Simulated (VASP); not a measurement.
# Al2Ru (I4/mmm) in VASP: notebook, part 8 of 8

VASP 6.6.1. Earlier steps stand in the parts before.

## 104. Equation of state, PBE, 13.30 Å³/atom

File INCAR:

```
SYSTEM = Al2Ru
ADDGRID  = .FALSE.      
ALGO     = Normal         ! electronic algorithm
EDIFF    = 1E-6           ! SCF threshold, eV
ENCUT    = 550            ! plane-wave cutoff, eV
GGA      = PE             ! functional
ISIF     = 2              ! what is computed and relaxed
ISMEAR   = 1              ! smearing method
LASPH    = .TRUE.         ! aspherical terms in the spheres
LCHARG   = .FALSE.        ! write CHGCAR
LREAL    = .FALSE.        ! projectors in reciprocal space
LWAVE    = .FALSE.        ! write WAVECAR
NELM     = 100            ! most SCF steps
PREC     = Low            ! precision mode
SIGMA    = 0.1            ! smearing width, eV
```

File KPOINTS:

```
k-points
0
G
  9 9 9
  0 0 0
```

File POSCAR:

```
Al2Ru
1.0
   -1.5446587077      1.5446587077      4.1791581733
    1.5446587077     -1.5446587077      4.1791581733
    1.5446587077      1.5446587077     -4.1791581733
Ru Al
1 2
Direct
    0.0000000000      0.0000000000      0.0000000000
    0.3407978100      0.3407978100      0.0000000000
    0.6592021900      0.6592021900      0.0000000000
```

Launch:

```
$ cat potpaw_PBE.64/Ru_pv/POTCAR potpaw_PBE.64/Al/POTCAR > POTCAR
$ mpirun -np 1 vasp_std > vasp.out
```

It took 24 s on 1 thread of Intel Xeon 6975P-C (Granite Rapids), shared host; peak memory 0.15 GiB.

These settings aren't checked as converged: the numbers below hold their error.

What came out:

- Free energy: -18.6505 eV
- Pressure: 10.1 GPa
- Largest force: 0.148 eV/Å
- Band gap on the k mesh: none (metal or under the smearing width)

## 105. Equation of state, PBE, 14.12 Å³/atom

INCAR is that of step 104.

KPOINTS is that of step 104.

File POSCAR:

```
Al2Ru
1.0
   -1.5758723438      1.5758723438      4.2636083640
    1.5758723438     -1.5758723438      4.2636083640
    1.5758723438      1.5758723438     -4.2636083640
Ru Al
1 2
Direct
    0.0000000000      0.0000000000      0.0000000000
    0.3407978100      0.3407978100      0.0000000000
    0.6592021900      0.6592021900      0.0000000000
```

Potentials or basis: VASP PAW PBE potentials, release 64 (Ru_pv, Al).

Launch:

```
$ cat potpaw_PBE.64/Ru_pv/POTCAR potpaw_PBE.64/Al/POTCAR > POTCAR
$ mpirun -np 1 vasp_std > vasp.out
```

Wall time 24 s (1 thread of Intel Xeon 6975P-C (Granite Rapids), shared host); peak memory 0.15 GiB.

These settings aren't checked as converged: the numbers below hold their error.

Results:

* Free energy: -18.7142 eV
* Pressure: -1.3 GPa
* Largest force: 0.047 eV/Å
* Band gap on the k mesh: none (metal or under the smearing width)

## 106. Equation of state, PBE, 13.30 Å³/atom

INCAR, as its differences from that of step 105:

```diff
@@ -13,3 +13,3 @@
 NELM     = 100            ! most SCF steps
-PREC     = Low            ! precision mode
+PREC     = Normal         ! precision mode
 SIGMA    = 0.1            ! smearing width, eV
```

KPOINTS is that of step 105.

File POSCAR:

```
Al2Ru
1.0
   -1.5446587077      1.5446587077      4.1791581733
    1.5446587077     -1.5446587077      4.1791581733
    1.5446587077      1.5446587077     -4.1791581733
Ru Al
1 2
Direct
    0.0000000000      0.0000000000      0.0000000000
    0.3407978100      0.3407978100      0.0000000000
    0.6592021900      0.6592021900      0.0000000000
```

Launch:

```
$ cat potpaw_PBE.64/Ru_pv/POTCAR potpaw_PBE.64/Al/POTCAR > POTCAR
$ mpirun -np 1 vasp_std > vasp.out
```

Run time: 19 s. Hardware: 1 thread of Intel Xeon 6975P-C (Granite Rapids), shared host; peak memory 0.18 GiB.

These settings aren't checked as converged: the numbers below hold their error.

Results:

```yaml
Free_energy: -18.6508 eV
Pressure: 10.1 GPa
Largest_force: 0.151 eV/Å
Band_gap_on_the_k_mesh: none (metal or under the smearing width)
```

## 107. Equation of state, PBE, 14.12 Å³/atom

INCAR is that of step 106.

KPOINTS is that of step 106.

File POSCAR:

```
Al2Ru
1.0
   -1.5758723438      1.5758723438      4.2636083640
    1.5758723438     -1.5758723438      4.2636083640
    1.5758723438      1.5758723438     -4.2636083640
Ru Al
1 2
Direct
    0.0000000000      0.0000000000      0.0000000000
    0.3407978100      0.3407978100      0.0000000000
    0.6592021900      0.6592021900      0.0000000000
```

Launch:

```
$ cat potpaw_PBE.64/Ru_pv/POTCAR potpaw_PBE.64/Al/POTCAR > POTCAR
$ mpirun -np 1 vasp_std > vasp.out
```

Wall time 19 s (1 thread of Intel Xeon 6975P-C (Granite Rapids), shared host); peak memory 0.19 GiB.

The run converged, but some of its settings lie outside the range that counts as converged, so its numbers aren't taken as properties of the crystal.

What came out:

- Free energy: -18.7142 eV
- Pressure: -1.3 GPa
- Largest force: 0.045 eV/Å
- Band gap on the k mesh: none (metal or under the smearing width)

## 108. Equation of state, PBE, 13.30 Å³/atom

INCAR, as its differences from that of step 107:

```diff
@@ -10,6 +10,6 @@
 LCHARG   = .FALSE.        ! write CHGCAR
-LREAL    = .FALSE.        ! projectors in reciprocal space
+LREAL    = Auto         
 LWAVE    = .FALSE.        ! write WAVECAR
 NELM     = 100            ! most SCF steps
-PREC     = Normal         ! precision mode
+PREC     = Accurate       ! precision mode
 SIGMA    = 0.1            ! smearing width, eV
```

KPOINTS is that of step 107.

File POSCAR:

```
Al2Ru
1.0
   -1.5446587077      1.5446587077      4.1791581733
    1.5446587077     -1.5446587077      4.1791581733
    1.5446587077      1.5446587077     -4.1791581733
Ru Al
1 2
Direct
    0.0000000000      0.0000000000      0.0000000000
    0.3407978100      0.3407978100      0.0000000000
    0.6592021900      0.6592021900      0.0000000000
```

Potentials or basis: VASP PAW PBE potentials, release 64 (Ru_pv, Al).

Launch:

```
$ cat potpaw_PBE.64/Ru_pv/POTCAR potpaw_PBE.64/Al/POTCAR > POTCAR
$ mpirun -np 1 vasp_std > vasp.out
```

It took 87 s on 1 thread of Intel Xeon 6975P-C (Granite Rapids), shared host; peak memory 0.21 GiB.

The run converged, but some of its settings lie outside the range that counts as converged, so its numbers aren't taken as properties of the crystal.

What came out:

```yaml
Free_energy: -18.6516 eV
Pressure: 10.1 GPa
Largest_force: 0.150 eV/Å
Band_gap_on_the_k_mesh: none (metal or under the smearing width)
```

## 109. Equation of state, PBE, 14.12 Å³/atom

INCAR is that of step 108.

KPOINTS is that of step 108.

File POSCAR:

```
Al2Ru
1.0
   -1.5758723438      1.5758723438      4.2636083640
    1.5758723438     -1.5758723438      4.2636083640
    1.5758723438      1.5758723438     -4.2636083640
Ru Al
1 2
Direct
    0.0000000000      0.0000000000      0.0000000000
    0.3407978100      0.3407978100      0.0000000000
    0.6592021900      0.6592021900      0.0000000000
```

Launch:

```
$ cat potpaw_PBE.64/Ru_pv/POTCAR potpaw_PBE.64/Al/POTCAR > POTCAR
$ mpirun -np 1 vasp_std > vasp.out
```

Run time: 2.3 min. Hardware: 1 thread of Intel Xeon 6975P-C (Granite Rapids), shared host; peak memory 0.24 GiB.

The run converged, but some of its settings lie outside the range that counts as converged, so its numbers aren't taken as properties of the crystal.

What came out:

```
Free energy            : -18.7150 eV
Pressure               : -1.3 GPa
Largest force          : 0.043 eV/Å
Band gap on the k mesh : none (metal or under the smearing width)
```

## 110. Equation of state, PBE, 13.30 Å³/atom

INCAR, as its differences from that of step 109:

```diff
@@ -3,3 +3,3 @@
 ALGO     = Normal         ! electronic algorithm
-EDIFF    = 1E-6           ! SCF threshold, eV
+EDIFF    = 1E-4           ! SCF threshold, eV
 ENCUT    = 550            ! plane-wave cutoff, eV
@@ -10,3 +10,3 @@
 LCHARG   = .FALSE.        ! write CHGCAR
-LREAL    = Auto         
+LREAL    = .FALSE.        ! projectors in reciprocal space
 LWAVE    = .FALSE.        ! write WAVECAR
```

KPOINTS is that of step 109.

File POSCAR:

```
Al2Ru
1.0
   -1.5446587077      1.5446587077      4.1791581733
    1.5446587077     -1.5446587077      4.1791581733
    1.5446587077      1.5446587077     -4.1791581733
Ru Al
1 2
Direct
    0.0000000000      0.0000000000      0.0000000000
    0.3407978100      0.3407978100      0.0000000000
    0.6592021900      0.6592021900      0.0000000000
```

Launch:

```
$ cat potpaw_PBE.64/Ru_pv/POTCAR potpaw_PBE.64/Al/POTCAR > POTCAR
$ mpirun -np 1 vasp_std > vasp.out
```

Run time: 25 s. Hardware: 1 thread of Intel Xeon 6975P-C (Granite Rapids), shared host; peak memory 0.23 GiB.

These settings aren't checked as converged: the numbers below hold their error.

Results:

| Property | Result |
| --- | --- |
| Free energy | -18.6508 eV |
| Pressure | 10.4 GPa |
| Largest force | 0.149 eV/Å |
| Band gap on the k mesh | none (metal or under the smearing width) |

## 111. Equation of state, PBE, 14.12 Å³/atom

INCAR is that of step 110.

KPOINTS is that of step 110.

File POSCAR:

```
Al2Ru
1.0
   -1.5758723438      1.5758723438      4.2636083640
    1.5758723438     -1.5758723438      4.2636083640
    1.5758723438      1.5758723438     -4.2636083640
Ru Al
1 2
Direct
    0.0000000000      0.0000000000      0.0000000000
    0.3407978100      0.3407978100      0.0000000000
    0.6592021900      0.6592021900      0.0000000000
```

Potentials or basis: VASP PAW PBE potentials, release 64 (Ru_pv, Al).

Launch:

```
$ cat potpaw_PBE.64/Ru_pv/POTCAR potpaw_PBE.64/Al/POTCAR > POTCAR
$ mpirun -np 1 vasp_std > vasp.out
```

Wall time 42 s (1 thread of Intel Xeon 6975P-C (Granite Rapids), shared host); peak memory 0.26 GiB.

The run converged, but some of its settings lie outside the range that counts as converged, so its numbers aren't taken as properties of the crystal.

What came out:

- Free energy: -18.7142 eV
- Pressure: -1.0 GPa
- Largest force: 0.047 eV/Å
- Band gap on the k mesh: none (metal or under the smearing width)

## 112. Equation of state, PBE, 13.30 Å³/atom

INCAR, as its differences from that of step 111:

```diff
@@ -3,4 +3,4 @@
 ALGO     = Normal         ! electronic algorithm
-EDIFF    = 1E-4           ! SCF threshold, eV
-ENCUT    = 550            ! plane-wave cutoff, eV
+EDIFF    = 1E-6           ! SCF threshold, eV
+ENCUT    = 450            ! plane-wave cutoff, eV
 GGA      = PE             ! functional
```

File KPOINTS:

```
k-points
0
G
  10 10 10
  0 0 0
```

File POSCAR:

```
Al2Ru
1.0
   -1.5446587077      1.5446587077      4.1791581733
    1.5446587077     -1.5446587077      4.1791581733
    1.5446587077      1.5446587077     -4.1791581733
Ru Al
1 2
Direct
    0.0000000000      0.0000000000      0.0000000000
    0.3407978100      0.3407978100      0.0000000000
    0.6592021900      0.6592021900      0.0000000000
```

Launch:

```
$ cat potpaw_PBE.64/Ru_pv/POTCAR potpaw_PBE.64/Al/POTCAR > POTCAR
$ mpirun -np 1 vasp_std > vasp.out
```

Wall time 41 s (1 thread of Intel Xeon 6975P-C (Granite Rapids), shared host); peak memory 0.22 GiB.

These settings aren't checked as converged: the numbers below hold their error.

Results:

- Free energy: -18.6482 eV
- Pressure: 10.0 GPa
- Largest force: 0.164 eV/Å
- Band gap on the k mesh: none (metal or under the smearing width)

## 113. Equation of state, PBE, 14.12 Å³/atom

INCAR is that of step 112.

KPOINTS is that of step 112.

File POSCAR:

```
Al2Ru
1.0
   -1.5758723438      1.5758723438      4.2636083640
    1.5758723438     -1.5758723438      4.2636083640
    1.5758723438      1.5758723438     -4.2636083640
Ru Al
1 2
Direct
    0.0000000000      0.0000000000      0.0000000000
    0.3407978100      0.3407978100      0.0000000000
    0.6592021900      0.6592021900      0.0000000000
```

Launch:

```
$ cat potpaw_PBE.64/Ru_pv/POTCAR potpaw_PBE.64/Al/POTCAR > POTCAR
$ mpirun -np 1 vasp_std > vasp.out
```

Run time: 41 s. Hardware: 1 thread of Intel Xeon 6975P-C (Granite Rapids), shared host; peak memory 0.22 GiB.

These settings aren't checked as converged: the numbers below hold their error.

Results:

```yaml
Free_energy: -18.7117 eV
Pressure: -1.3 GPa
Largest_force: 0.035 eV/Å
Band_gap_on_the_k_mesh: none (metal or under the smearing width)
```

## 114. Equation of state, PBE, 13.30 Å³/atom

INCAR, as its differences from that of step 113:

```diff
@@ -4,3 +4,3 @@
 EDIFF    = 1E-6           ! SCF threshold, eV
-ENCUT    = 450            ! plane-wave cutoff, eV
+ENCUT    = 550            ! plane-wave cutoff, eV
 GGA      = PE             ! functional
```

KPOINTS is that of step 113.

File POSCAR:

```
Al2Ru
1.0
   -1.5446587077      1.5446587077      4.1791581733
    1.5446587077     -1.5446587077      4.1791581733
    1.5446587077      1.5446587077     -4.1791581733
Ru Al
1 2
Direct
    0.0000000000      0.0000000000      0.0000000000
    0.3407978100      0.3407978100      0.0000000000
    0.6592021900      0.6592021900      0.0000000000
```

Potentials or basis: VASP PAW PBE potentials, release 64 (Ru_pv, Al).

Launch:

```
$ cat potpaw_PBE.64/Ru_pv/POTCAR potpaw_PBE.64/Al/POTCAR > POTCAR
$ mpirun -np 1 vasp_std > vasp.out
```

It took 46 s on 1 thread of Intel Xeon 6975P-C (Granite Rapids), shared host; peak memory 0.23 GiB.

The run converged, but some of its settings lie outside the range that counts as converged, so its numbers aren't taken as properties of the crystal.

Results:

```
Free energy            : -18.6486 eV
Pressure               : 10.1 GPa
Largest force          : 0.163 eV/Å
Band gap on the k mesh : none (metal or under the smearing width)
```

## 115. Equation of state, PBE, 14.12 Å³/atom

INCAR is that of step 114.

KPOINTS is that of step 114.

File POSCAR:

```
Al2Ru
1.0
   -1.5758723438      1.5758723438      4.2636083640
    1.5758723438     -1.5758723438      4.2636083640
    1.5758723438      1.5758723438     -4.2636083640
Ru Al
1 2
Direct
    0.0000000000      0.0000000000      0.0000000000
    0.3407978100      0.3407978100      0.0000000000
    0.6592021900      0.6592021900      0.0000000000
```

Launch:

```
$ cat potpaw_PBE.64/Ru_pv/POTCAR potpaw_PBE.64/Al/POTCAR > POTCAR
$ mpirun -np 1 vasp_std > vasp.out
```

Wall time 73 s (1 thread of Intel Xeon 6975P-C (Granite Rapids), shared host); peak memory 0.27 GiB.

These settings aren't checked as converged: the numbers below hold their error.

What came out:

```yaml
Free_energy: -18.7120 eV
Pressure: -1.3 GPa
Largest_force: 0.036 eV/Å
Band_gap_on_the_k_mesh: none (metal or under the smearing width)
```

## 116. Equation of state, PBE, 13.30 Å³/atom

INCAR, as its differences from that of step 115:

```diff
@@ -4,3 +4,3 @@
 EDIFF    = 1E-6           ! SCF threshold, eV
-ENCUT    = 550            ! plane-wave cutoff, eV
+ENCUT    = 700            ! plane-wave cutoff, eV
 GGA      = PE             ! functional
```

File KPOINTS:

```
k-points
0
G
  9 9 9
  0 0 0
```

File POSCAR:

```
Al2Ru
1.0
   -1.5446587077      1.5446587077      4.1791581733
    1.5446587077     -1.5446587077      4.1791581733
    1.5446587077      1.5446587077     -4.1791581733
Ru Al
1 2
Direct
    0.0000000000      0.0000000000      0.0000000000
    0.3407978100      0.3407978100      0.0000000000
    0.6592021900      0.6592021900      0.0000000000
```

Launch:

```
$ cat potpaw_PBE.64/Ru_pv/POTCAR potpaw_PBE.64/Al/POTCAR > POTCAR
$ mpirun -np 1 vasp_std > vasp.out
```

Wall time 69 s (1 thread of Intel Xeon 6975P-C (Granite Rapids), shared host); peak memory 0.28 GiB.

These settings aren't checked as converged: the numbers below hold their error.

Results:

* Free energy: -18.6513 eV
* Pressure: 10.1 GPa
* Largest force: 0.151 eV/Å
* Band gap on the k mesh: none (metal or under the smearing width)

## 117. Equation of state, PBE, 14.12 Å³/atom

INCAR is that of step 116.

KPOINTS is that of step 116.

File POSCAR:

```
Al2Ru
1.0
   -1.5758723438      1.5758723438      4.2636083640
    1.5758723438     -1.5758723438      4.2636083640
    1.5758723438      1.5758723438     -4.2636083640
Ru Al
1 2
Direct
    0.0000000000      0.0000000000      0.0000000000
    0.3407978100      0.3407978100      0.0000000000
    0.6592021900      0.6592021900      0.0000000000
```

Potentials or basis: VASP PAW PBE potentials, release 64 (Ru_pv, Al).

Launch:

```
$ cat potpaw_PBE.64/Ru_pv/POTCAR potpaw_PBE.64/Al/POTCAR > POTCAR
$ mpirun -np 1 vasp_std > vasp.out
```

It took 74 s on 1 thread of Intel Xeon 6975P-C (Granite Rapids), shared host; peak memory 0.29 GiB.

These settings aren't checked as converged: the numbers below hold their error.

What came out:

| Quantity | Value |
| --- | --- |
| Free energy | -18.7147 eV |
| Pressure | -1.2 GPa |
| Largest force | 0.045 eV/Å |
| Band gap on the k mesh | none (metal or under the smearing width) |

## 118. For comparison

An earlier run on the cell as given: functional PBE; potentials or basis VASP PAW PBE potentials, release 64 (Ru_pv, Al); cutoff 520 eV; k mesh 12 × 12 × 12; occupations fermi-dirac, width 0.05 eV; no spin polarisation.

* Pressure: 3.9 GPa
* Largest force: 0.055 eV/Å
* Band gap on the k mesh: none (metal or under the smearing width)
